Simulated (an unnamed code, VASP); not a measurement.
One calculation of BeTe, two programs

```xyz
4
Lattice="3.9475 0.0000 0.0000 -1.9737 3.4186 0.0000 0.0000 0.0000 6.5198" Properties=species:S:1:pos:R:3 pbc="T T T"
Be    1.9737    1.1395    3.2650
Be    0.0000    2.2791    0.0051
Te    1.9737    1.1395    5.6998
Te    0.0000    2.2791    2.4399
```

The cell comes from a database or a generator and needn't be the stable form of this composition.

Alike in both runs: task single point; functional PBEsol; k mesh 9 × 9 × 4; occupations gaussian, width 0.05 eV; no spin polarisation.

|  | VASP | unnamed code |
| --- | --- | --- |
| version | VASP 6.6.1 | unnamed code |
| potentials or method | VASP PAW PBE potentials, release 64 (Be, Te) | scalar-relativistic, plane waves, PAW |
| plane-wave cutoff (eV) | 520 | 520 |
| valence electrons in the cell | 16 | 36 |

The unnamed code gave:

| Property | Result |
| --- | --- |
| gap on the k mesh at the Fermi level (eV) | 2.14 |
| least direct gap on the mesh (eV) | 2.76 |
| pressure (GPa) | 0.0 |

Task: Which values does VASP return?

Result: gap on the k mesh at the Fermi level (eV): 2.12; least direct gap on the mesh (eV): 2.75; pressure (GPa): 0.3.

The two sets of potentials don't hold the same shells in valence.

Caveats: the PAW data sets were made with another functional, which shifts forces and pressure a little (VASP); spin-orbit coupling is left out, which moves the levels of the heavy elements; an odd mesh through Γ misses points on the zone boundary, where band edges often lie. As with any semilocal functional, this PBEsol gap is likely too small.
